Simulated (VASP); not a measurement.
# In2Pt (Fm-3m) in VASP: further runs

The runs below take In2Pt through single point, relaxation of cell and atoms, with PBE.

Everything below comes from runs of VASP 6.6.1. Logs are shortened: lines on timing, memory, paths and dates and some standing lists are left out, and cuts for length are marked.

## Step 1: The structure

The structure is cubic, space group Fm-3m (No. 225). The conventional cell has a = 6.487 Å, b = 6.487 Å, c = 6.487 Å, α = 90.00°, β = 90.00°, γ = 90.00°. In (site symmetry -43m) is surrounded by 4 Pt at 2.81 Å. Around Pt (site symmetry m-3m) lie 8 In at 2.81 Å.

The cell comes from a database or a generator and needn't be the stable form of this composition.

## Step 2: Single point, PBE

INCAR

```
PREC = Accurate ; ENCUT = 520
EDIFF = 1E-6 ; ISMEAR = 0
SIGMA = 0.1 ; LREAL = False
LASPH = True ; NELM = 100
ALGO = Fast ; ISIF = 2
LWAVE = False ; LCHARG = False
GGA = PE ; NBANDS = 25
```

KPOINTS

```
regular mesh
0
Gamma
  6 6 6
```

POSCAR

```
In2Pt
1.0
    0.0000000000      3.2434701582      3.2434701582
    3.2434701582      0.0000000000      3.2434701582
    3.2434701582      3.2434701582      0.0000000000
In Pt
2 1
Direct
    0.2500000000      0.2500000000      0.2500000000
    0.7500000000      0.7500000000      0.7500000000
    0.0000000000      0.0000000000      0.0000000000
```

Potentials or basis: VASP PAW PBE potentials, release 64 (In_d, Pt).

Launch:

```sh
$ cat potpaw_PBE.64/In_d/POTCAR potpaw_PBE.64/Pt/POTCAR > POTCAR
$ mpirun -np 1 vasp_std > vasp.out
```

OUTCAR:

```text
PREC = Accurate
   ENCUT = 520
   EDIFF = 1E-6
   ISMEAR = 0
   LREAL = False
   LASPH = True
   NELM = 100
   ISIF = 2
   GGA = PE

 ion  position               nearest neighbor table
   1  0.250  0.250  0.250-   3 2.81   3 2.81   3 2.81   3 2.81   2 3.24   2 3.24   2 3.24   2 3.24
                             2 3.24   2 3.24
   2  0.750  0.750  0.750-   3 2.81   3 2.81   3 2.81   3 2.81   1 3.24   1 3.24   1 3.24   1 3.24
                             1 3.24   1 3.24
   3  0.000  0.000  0.000-   2 2.81   2 2.81   2 2.81   1 2.81   2 2.81   1 2.81   1 2.81   1 2.81

  LATTYP: Found a face centered cubic cell.
 ALAT       =     6.4869403164

  Lattice vectors:

 A1 = (   0.0000000000,   3.2434701582,   3.2434701582)
 A2 = (   3.2434701582,   0.0000000000,   3.2434701582)
 A3 = (   3.2434701582,   3.2434701582,   0.0000000000)

Analysis of symmetry for initial positions (statically):
=====================================================================
 Subroutine PRICEL returns:
 Original cell was already a primitive cell.

 Routine SETGRP: Setting up the symmetry group for a
 face centered cubic supercell.

 Subroutine GETGRP returns: Found 48 space group operations
 (whereof 48 operations were pure point group operations)
 out of a pool of 48 trial point group operations.

The static configuration has the point symmetry O_h .

Analysis of symmetry for dynamics (positions and initial velocities):
=====================================================================
 Subroutine PRICEL returns:
 Original cell was already a primitive cell.

 Routine SETGRP: Setting up the symmetry group for a
 face centered cubic supercell.

 Subroutine GETGRP returns: Found 48 space group operations
 (whereof 48 operations were pure point group operations)
 out of a pool of 48 trial point group operations.

The dynamic configuration has the point symmetry O_h .

 Subroutine INISYM returns: Found 48 space group operations
 (whereof 48 operations are pure point group operations),
 and found     1 'primitive' translations

----------------------------------------------------------------------------------------

                                     Primitive cell

  volume of cell :      68.2433

  direct lattice vectors                    reciprocal lattice vectors
     0.000000000  3.243470158  3.243470158    -0.154155881  0.154155881  0.154155881
     3.243470158  0.000000000  3.243470158     0.154155881 -0.154155881  0.154155881
     3.243470158  3.243470158  0.000000000     0.154155881  0.154155881 -0.154155881

  length of vectors
     4.586959487  4.586959487  4.586959487     0.267005818  0.267005818  0.267005818

  position of ions in fractional coordinates (direct lattice)
     0.250000000  0.250000000  0.250000000
     0.750000000  0.750000000  0.750000000
     0.000000000  0.000000000  0.000000000

  ion indices of the primitive-cell ions
   primitive index   ion index
                 1           1
                 2           2
                 3           3

----------------------------------------------------------------------------------------

 KPOINTS: regular mesh

Automatic generation of k-mesh.
 Grid dimensions read from file:
 generate k-points for:    6    6    6

 Generating k-lattice:

  Cartesian coordinates                     Fractional coordinates (reciprocal lattice)
    -0.025692647  0.025692647  0.025692647     0.166666667  0.000000000  0.000000000
     0.025692647 -0.025692647  0.025692647     0.000000000  0.166666667  0.000000000
     0.025692647  0.025692647 -0.025692647     0.000000000  0.000000000  0.166666667

  Length of vectors
     0.044500970  0.044500970  0.044500970

  Shift w.r.t. Gamma in fractional coordinates (k-lattice)
     0.000000000  0.000000000  0.000000000

 Subroutine IBZKPT returns following result:
 ===========================================

 Found     16 irreducible k-points:

 Following reciprocal coordinates:
            Coordinates               Weight
  0.000000  0.000000  0.000000      1.000000
  0.166667  0.000000  0.000000      8.000000
  0.333333  0.000000  0.000000      8.000000
  0.500000  0.000000  0.000000      4.000000
  0.166667  0.166667  0.000000      6.000000
  0.333333  0.166667  0.000000     24.000000
[... 8 lines left out ...]
 -0.333333  0.333333  0.166667     24.000000
 -0.333333  0.500000  0.166667     12.000000
   k-points           NKPTS =     16   k-points in BZ     NKDIM =     16   number of bands    NBANDS=     25
   number of dos      NEDOS =    301   number of ions     NIONS =      3
   total plane-waves  NPLWV =  46656
   dimension x,y,z NGX =    36 NGY =   36 NGZ =   36
   dimension x,y,z NGXF=    72 NGYF=   72 NGZF=   72
   ions per type =               2   1
   NGX,Y,Z   is equivalent  to a cutoff of  13.05, 13.05, 13.05 a.u.
   NGXF,Y,Z  is equivalent  to a cutoff of  26.10, 26.10, 26.10 a.u.
 SYSTEM =  unknown system
   PREC   = accura    normal or accurate (medium, high low for compatibility)
   ISTART =      0    job   : 0-new  1-cont  2-samecut
   ICHARG =      2    charge: 1-file 2-atom 10-const
   ISPIN  =      1    spin polarized calculation?
   LNONCOLLINEAR =      F non collinear calculations
   LSORBIT =      F    spin-orbit coupling
   LASPH  =      T    aspherical Exc in radial PAW
   ENCUT  =  520.0 eV  38.22 Ry    6.18 a.u.   8.53  8.53  8.53*2*pi/ulx,y,z
   NELM   =    100;   NELMIN=  2; NELMDL= -5     # of ELM steps
   EDIFF  = 0.1E-05   stopping-criterion for ELM
   LREAL  =      F    real-space projection
   EDIFFG = 0.1E-04   stopping-criterion for IOM
   NSW    =      0    number of steps for IOM
   IBRION =     -1    ionic relax: 0-MD 1-quasi-New 2-CG
   NFREE  =      0    steps in history (QN), initial steepest desc. (CG)
   ISIF   =      2    stress and relaxation
   ISYM   =      2    0-nonsym 1-usesym 2-fastsym
   POTIM  = 0.5000    time-step for ionic-motion
   TEBEG  =    0.0;   TEEND  =   0.0 temperature during run
   PSTRESS=    0.0 pullay stress
   NELECT =      36.0000    total number of electrons
   NUPDOWN=      -1.0000    fix difference up-down
   EMIN   =  10.00;   EMAX   =-10.00  energy-range for DOS
   EFERMI =   0.00;   METHOD = LEGACY
   ISMEAR =     0;   SIGMA  =   0.10  broadening in eV -4-tet -1-fermi 0-gaus
   EFERMI_NEDOS =   21; number of points for ismear=-14 and -15
   IALGO  =     68    algorithm
   IMIX   =      4    mixing-type and parameters
     AMIX     =   0.40;   BMIX     =  1.00
     AMIX_MAG =   1.60;   BMIX_MAG =  1.00
  volume/ion in A,a.u.               =      22.75       153.51
  Fermi-wavevector in a.u.,A,eV,Ry     =   1.322784  2.499700 23.806914  1.749759
  Thomas-Fermi vector in A             =   2.452440
   LORBIT       =      0    0 simple, 1 ext, 2 COOP (PROOUT), +10 PAW based schemes
   GGA     = PE    functional components
   LHFCALC =     F    Hartree Fock is set to
   AEXX    =    0.0000 exact exchange contribution
   IVDW    =     0    specifies the selected vdW correction
   LEPSILON=     F    determine dielectric tensor
   LRPA    =     F    only Hartree local field effects (RPA)
 non-spin polarized calculation
 RMM-DIIS sequential band-by-band and
 Gauss-broadening in eV      SIGMA  =   0.10
  energy-cutoff  :      520.00
  volume of cell :       68.24
 maximum number of plane-waves:      1868
 NGX is ok and might be reduce to    36
   NGX = 17   NGY = 17   NGZ = 17

 number of electron      35.9999986 magnetization

 Free energy of the ion-electron system (eV)
  ---------------------------------------------------
  ext. energy  EPLUGINS =         0.00000000
  ---------------------------------------------------
  free energy    TOTEN  =       -12.63762975 eV

  energy without entropy =      -12.63423880  energy(sigma->0) =      -12.63593427

 E-fermi :   7.7748     XC(G=0): -10.7746

 val. band max:        7.7211948804   @ k =  -0.1667   0.1667   0.0000
 cond. band min:       7.9317093241   @ k =  -0.3333   0.3333   0.0000
 fundamental gap:      0.2105144437
 Fermi energy:         7.7747821348

 k-point     1 :       0.0000    0.0000    0.0000
  band No.  band energies     occupation
      1      -6.8095      2.00000
      2      -6.8095      2.00000
      3      -6.6493      2.00000
      4      -6.6493      2.00000
      5      -6.6493      2.00000
      6      -6.3716      2.00000
[... 17 lines left out ...]
     24      13.2999      0.00000
     25      13.8154      0.00000

 k-point     2 :       0.1667    0.0000    0.0000
  band No.  band energies     occupation
      1      -6.7684      2.00000
      2      -6.7684      2.00000
      3      -6.6467      2.00000
      4      -6.6298      2.00000
      5      -6.6298      2.00000
      6      -6.3885      2.00000
[... 17 lines left out ...]
     24      13.4967      0.00000
     25      14.4056      0.00000

 k-point     3 :       0.3333    0.0000    0.0000
  band No.  band energies     occupation
      1      -6.6563      2.00000
      2      -6.6563      2.00000
      3      -6.6154      2.00000
      4      -6.5769      2.00000
      5      -6.5769      2.00000
      6      -6.4364      2.00000
[... 17 lines left out ...]
     24      15.0816      0.00000
     25      16.1632      0.00000

 k-point     4 :       0.5000    0.0000    0.0000
  band No.  band energies     occupation
      1      -6.5645      2.00000
      2      -6.5154      2.00000
      3      -6.5154      2.00000
      4      -6.5124      2.00000
      5      -6.5124      2.00000
      6      -6.5061      2.00000
[... 17 lines left out ...]
     24      17.5079      0.00000
     25      17.5703      0.00000

 k-point     5 :       0.1667    0.1667    0.0000
  band No.  band energies     occupation
      1      -6.7971      2.00000
      2      -6.7200      2.00000
      3      -6.6709      2.00000
      4      -6.6142      2.00000
      5      -6.6142      2.00000
      6      -6.3994      2.00000
[... 17 lines left out ...]
     24      14.1468      0.00000
     25      15.4932      0.00000

 k-point     6 :       0.3333    0.1667    0.0000
  band No.  band energies     occupation
      1      -6.7487      2.00000
      2      -6.6703      2.00000
      3      -6.6114      2.00000
      4      -6.5697      2.00000
      5      -6.5692      2.00000
      6      -6.4447      2.00000
[... 17 lines left out ...]
     24      14.1862      0.00000
     25      16.7518      0.00000
[... 169 lines left out ...]
 k-point    13 :       0.5000    0.5000    0.0000
  band No.  band energies     occupation
      1      -6.7595      2.00000
      2      -6.7347      2.00000
      3      -6.6163      2.00000
      4      -6.5062      2.00000
      5      -6.5062      2.00000
      6      -6.4831      2.00000
[... 17 lines left out ...]
     24      18.3779      0.00000
     25      18.8814      0.00000

 k-point    14 :       0.5000    0.3333    0.1667
  band No.  band energies     occupation
      1      -6.7167      2.00000
      2      -6.6642      2.00000
      3      -6.5407      2.00000
      4      -6.5348      2.00000
      5      -6.5107      2.00000
      6      -6.5049      2.00000
[... 17 lines left out ...]
     24      16.4125      0.00000
     25      16.9687      0.00000

 k-point    15 :      -0.3333    0.3333    0.1667
  band No.  band energies     occupation
      1      -6.6445      2.00000
      2      -6.6430      2.00000
      3      -6.6221      2.00000
      4      -6.5761      2.00000
      5      -6.5010      2.00000
      6      -6.4931      2.00000
[... 17 lines left out ...]
     24      15.8055      0.00000
     25      16.6977      0.00000

 k-point    16 :      -0.3333    0.5000    0.1667
  band No.  band energies     occupation
      1      -6.7046      2.00000
      2      -6.6788      2.00000
      3      -6.6367      2.00000
      4      -6.5445      2.00000
      5      -6.4999      2.00000
      6      -6.4880      2.00000
[... 17 lines left out ...]
     24      17.1280      0.00000
     25      19.5765      0.00000

------------------------ aborting loop because EDIFF is reached ----------------------------------------

  FORCE on cell =-STRESS in cart. coord.  units (eV):
  Direction    XX          YY          ZZ          XY          YZ          ZX
  --------------------------------------------------------------------------------------
  -------------------------------------------------------------------------------------
  Total       -0.1430549     -0.1430549     -0.1430549     -0.0000000     -0.0000000      0.0000000
  in kB       -3.3585629     -3.3585629     -3.3585629     -0.0000000     -0.0000000      0.0000000
  external PRESSURE =      -3.3585629 kB  Pullay stress =       0.0000000 kB

 VOLUME and BASIS-vectors are now :
 -----------------------------------------------------------------------------
  energy-cutoff  :      520.00
  volume of cell :       68.24
      direct lattice vectors                 reciprocal lattice vectors
     0.000000000  3.243470158  3.243470158    -0.154155881  0.154155881  0.154155881
     3.243470158  0.000000000  3.243470158     0.154155881 -0.154155881  0.154155881
     3.243470158  3.243470158  0.000000000     0.154155881  0.154155881 -0.154155881

 POSITION                                       TOTAL-FORCE (eV/Angst)
 -----------------------------------------------------------------------------------
      1.62174      1.62174      1.62174         0.000000      0.000000      0.000000
      4.86521      4.86521      4.86521         0.000000     -0.000000     -0.000000
      0.00000      0.00000      0.00000        -0.000000      0.000000      0.000000
 -----------------------------------------------------------------------------------
    total drift:                                0.000000      0.000000      0.000000

  FREE ENERGIE OF THE ION-ELECTRON SYSTEM (eV)
  ---------------------------------------------------
  free  energy   TOTEN  =       -12.6376297509 eV

  energy  without entropy=      -12.6342387950  energy(sigma->0) =      -12.63593427
```

Wall time 51 s (1 thread of Intel Xeon Platinum 8259CL at 2.50GHz (Skylake/Cascade Lake), shared host); peak memory 0.21 GiB.

What came out:

```yaml
Free_energy: -12.6376 eV
Pressure: -0.3 GPa
Band_gap_on_the_k_mesh: none (metal or under the smearing width)
```

(Part 1 of 2 ends here.)
